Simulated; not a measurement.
A 5-atom cell of PbF4 started from a crystallographic database, relaxed with r2SCAN+rVV10 in a plane-wave code: space group I4/mmm (No. 139), tetragonal; a = 4.276 Å, c = 7.719 Å in the conventional setting, 14.11 Å³ an atom. Around Pb lie 6 F at 1.97–2.14 Å; around F lie 1 Pb at 1.97 Å; around F lie 2 Pb at 2.14 Å. The primitive cell holds 5 atoms in 70.57 Å³. Spin-unpolarised throughout; all numbers are computed.

Computed values: PBE gives a gap of 2.15 eV and PBE0 (25 % exact exchange) 4.59 eV; one over PBE's mean ε∞ is 0.327. HSE06 (6×6×6) gives a least gap of 3.84 eV and a least direct gap of 4.27 eV.

(1) What is the density?

(2) Taking the gap as linear in the share of unscreened exchange, estimate the gap of the hybrid whose share is 1/ε∞.

(3) At what wavelength does absorption set in by HSE06, excitons left aside?

Answers

(1) The cell holds 1 Pb, 4 F: M = 1×207.200 + 4×18.998 = 283.19 u in V = 70.57 Å³. ρ = 1.66054 × M/V = 1.66054 × 283.19/70.57 = 6.664 g/cm³, for the static r2SCAN+rVV10 lattice.

(2) The slope is (4.59 − 2.15)/0.25 = 9.76 eV per unit share, so E_g ≈ 2.15 + 9.76 × 0.327 = 5.34 eV. The run with that share gives 5.33 eV (6×6×6 mesh), -0.01 eV from the straight line.

(3) λ = 1239.84 eV nm/E: 323 nm for the least gap, where it needs phonons and is weak, and 290 nm for direct transitions.

Spin-orbit coupling is left out; in compounds of Pb, Bi, Tl or Hg it can lower a gap by up to about 1 eV, split its edges or invert the bands.

Cost: 8 timed runs behind this (inputs of 5 atoms) took 3.2 to 76 s of wall time each (median 48 s), on 2 threads of AMD EPYC 7R13 (Zen 3), plus one NVIDIA H100 GPU for 4 of the runs. Among them: PBE band structure, 4 s on 2 threads; HSE06 single point, 76 s on one NVIDIA H100 GPU, with 2 threads. The times give a sense of scale, and aren't a controlled comparison. The hosts were shared with other jobs. The program was a development build.
